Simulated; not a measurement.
**YbSi7O16: frames of a relaxation, Yb_Si, charge -2, atoms relaxed at the host's cell**

Level of theory: PBE+U (Yb 6 eV), no spin polarisation, scalar-relativistic; plane waves to 420 eV (PAW set soft_2), k-mesh 2×2×2 shifted by half a step.

Positions in Å and forces in eV/Å; free energies count from the last frame, uniform background for the charge.

```
24
Lattice="-5.026 5.026 0.000 5.026 5.026 0.000 0.000 0.000 -7.372" Properties=species:S:1:pos:R:3:forces:R:3 pbc="T T T" step=1 dE=0.717eV
Yb   -2.513    2.513   -3.692    0.000    0.000   -0.124
Si   -5.026    5.026   -0.561    0.000    0.000   -0.010
Si   -2.513    7.539   -3.681    0.000    0.000   -0.027
Si    0.000    5.026    0.562    0.000    0.000    0.020
Si   -2.105    5.081   -1.728    1.027   -1.982   -1.688
Si    0.065    2.101   -5.645   -1.997   -1.016    1.707
Si    2.105    4.971   -1.728   -1.027    1.982   -1.688
Si   -0.065    7.952   -5.645    1.997    1.016    1.707
O    -1.451    3.812   -2.466    0.462    1.845    1.657
O     0.329    1.341   -7.061    0.389   -0.077   -0.588
O     1.939    3.671   -2.703    0.197   -0.489    0.019
O     0.228    6.348   -5.880   -0.313   -0.556   -0.441
O    -1.342    5.342   -0.312    0.080    0.388    0.586
O     1.359    1.938   -4.662    0.488    0.197   -0.011
O     3.708    5.263   -1.491    0.548   -0.304    0.430
O     1.204    8.611   -4.911   -1.751    0.405   -1.601
O    -3.708    4.789   -1.491   -0.548    0.304    0.430
O    -1.204    1.442   -4.911    1.751   -0.405   -1.601
O     1.342    4.711   -0.312   -0.080   -0.388    0.586
O    -1.359    8.115   -4.662   -0.488   -0.197   -0.011
O    -1.939    6.382   -2.703   -0.197    0.489    0.019
O    -0.228    3.705   -5.880    0.313    0.556   -0.441
O     1.451    6.241   -2.466   -0.462   -1.845    1.657
O    -0.329    8.712   -7.061   -0.389    0.077   -0.588
```

```
24
Lattice="-5.026 5.026 0.000 5.026 5.026 0.000 0.000 0.000 -7.372" Properties=species:S:1:pos:R:3:forces:R:3 pbc="T T T" step=3 dE=0.063eV
Yb   -2.513    2.513   -3.690    0.000    0.000   -0.001
Si   -5.026    5.026   -0.580    0.000    0.000    0.206
Si   -2.513    7.539   -3.683    0.000    0.000   -0.003
Si    0.000    5.026    0.581    0.000    0.000   -0.209
Si   -2.059    5.055   -1.739    0.238   -0.192   -0.151
Si    0.033    2.057   -5.633   -0.191   -0.229    0.148
Si    2.059    4.997   -1.739   -0.238    0.192   -0.151
Si   -0.033    7.995   -5.633    0.191    0.229    0.148
O    -1.334    3.816   -2.379   -0.073   -0.044   -0.025
O     0.355    1.340   -7.085    0.214    0.128   -0.130
O     1.932    3.668   -2.704    0.196   -0.007    0.062
O     0.237    6.363   -5.879   -0.098    0.005    0.005
O    -1.340    5.372   -0.286   -0.137    0.224    0.133
O     1.358    1.931   -4.662    0.010    0.195   -0.060
O     3.691    5.270   -1.491   -0.001   -0.099   -0.004
O     1.209    8.722   -4.999    0.044   -0.081    0.025
O    -3.691    4.783   -1.491    0.001    0.099   -0.004
O    -1.209    1.331   -4.999   -0.044    0.081    0.025
O     1.340    4.680   -0.286    0.137   -0.224    0.133
O    -1.358    8.121   -4.662   -0.010   -0.195   -0.060
O    -1.932    6.384   -2.704   -0.196    0.007    0.062
O    -0.237    3.690   -5.879    0.098   -0.005    0.005
O     1.334    6.237   -2.379    0.073    0.044   -0.025
O    -0.355    8.713   -7.085   -0.214   -0.128   -0.130
```

```
24
Lattice="-5.026 5.026 0.000 5.026 5.026 0.000 0.000 0.000 -7.372" Properties=species:S:1:pos:R:3:forces:R:3 pbc="T T T" step=6 dE=0.000eV
Yb   -2.513    2.513   -3.685    0.000    0.000    0.001
Si   -5.026    5.026   -0.535    0.000    0.000    0.011
Si   -2.513    7.539   -3.686    0.000    0.000    0.002
Si    0.000    5.026    0.535    0.000    0.000   -0.012
Si   -2.077    5.028   -1.726    0.007    0.006   -0.010
Si    0.001    2.077   -5.646    0.006   -0.009    0.010
Si    2.077    5.024   -1.726   -0.007   -0.006   -0.010
Si   -0.001    7.976   -5.646   -0.006    0.009    0.010
O    -1.332    3.791   -2.348   -0.009    0.004    0.010
O     0.416    1.343   -7.068   -0.007   -0.010   -0.004
O     2.050    3.718   -2.716    0.005   -0.004    0.008
O     0.299    6.355   -5.931   -0.001    0.005   -0.001
O    -1.343    5.444   -0.304    0.013   -0.007    0.004
O     1.309    2.050   -4.657    0.004    0.006   -0.006
O     3.698    5.325   -1.442   -0.008    0.000    0.002
O     1.235    8.720   -5.022   -0.005   -0.010   -0.012
O    -3.698    4.728   -1.442    0.008    0.000    0.002
O    -1.235    1.332   -5.022    0.005    0.010   -0.012
O     1.343    4.609   -0.304   -0.013    0.007    0.004
O    -1.309    8.003   -4.657   -0.004   -0.006   -0.006
O    -2.050    6.335   -2.716   -0.005    0.004    0.008
O    -0.299    3.698   -5.931    0.001   -0.005   -0.001
O     1.332    6.261   -2.348    0.009   -0.004    0.010
O    -0.416    8.710   -7.068    0.007    0.010   -0.004
```

Run times: 5 timed runs behind this needed 0.73 to 28 s of wall time each (median 6.9 s), on 8 threads of Arm Neoverse V2. For example: PBE single point (24 atoms), 0.73 s; PBE cell relaxation (6 atoms), 6.9 s; PBE+U relaxation (24 atoms), 11 s; PBE phonon run, 28 s. Launch command: `dft run input.yaml --threads 8 --pin off --max-ram 16384MiB --backend cpu --events-out ev --progress --plain --runs-dir out`. This isn't a like-for-like benchmark. The machines were shared, so the times are rough. The program was a development build.
